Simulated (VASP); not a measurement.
SnAs:

```
Sn As
1.0
     0.00000    2.84050    2.84050
     2.84050    0.00000    2.84050
     2.84050    2.84050    0.00000
Sn As
1 1
Direct
  0.00000 0.00000 0.00000
  0.50000 0.50000 0.50000
```

| Item | Value |
| --- | --- |
| Program | VASP 6.6.1 |
| Task | relaxation of cell and atoms |
| Functional | r2SCAN |
| Potentials or basis | VASP PAW PBE potentials, release 64 (Sn_d, As) |
| Cutoff | 600 eV |
| k mesh | 10 × 10 × 10 |
| Occupations | gaussian, width 0.03 eV |
| Spin | no spin polarisation |

At the start: pressure 3.0 GPa; volume 22.92 Å³/atom.

Where does the relaxation end?

Over 3 steps the energy falls by 7.7 meV/atom and the volume is 23.78 Å³/atom (+3.8 %); space group Fm-3m (No. 225, to 0.05 Å).

The path:
```csv
step,energy change (eV),largest force (eV/Å),pressure (GPa),volume (Å³)
1,0.0000,0.0000,3.00,45.84
2,-0.0091,0.0000,-1.69,48.74
3,-0.0154,0.0000,0.01,47.56
```

Final structure:
```
Sn As
1.0
     0.00000    2.87569    2.87569
     2.87569    0.00000    2.87569
     2.87569    2.87569    0.00000
Sn As
1 1
Direct
  0.00000 0.00000 0.00000
  0.50000 0.50000 0.50000
```

Caveat: the PAW data sets were made with another functional, which shifts forces and pressure a little.

The r2SCAN cell relaxation behind this (2 atoms in its input) took 1.8 min of wall time on one MPI rank of Intel Xeon 6975P-C (Granite Rapids). Launch command: `mpirun -np 1 vasp_std > vasp.out`. The host was shared with other jobs, which can slow a run.
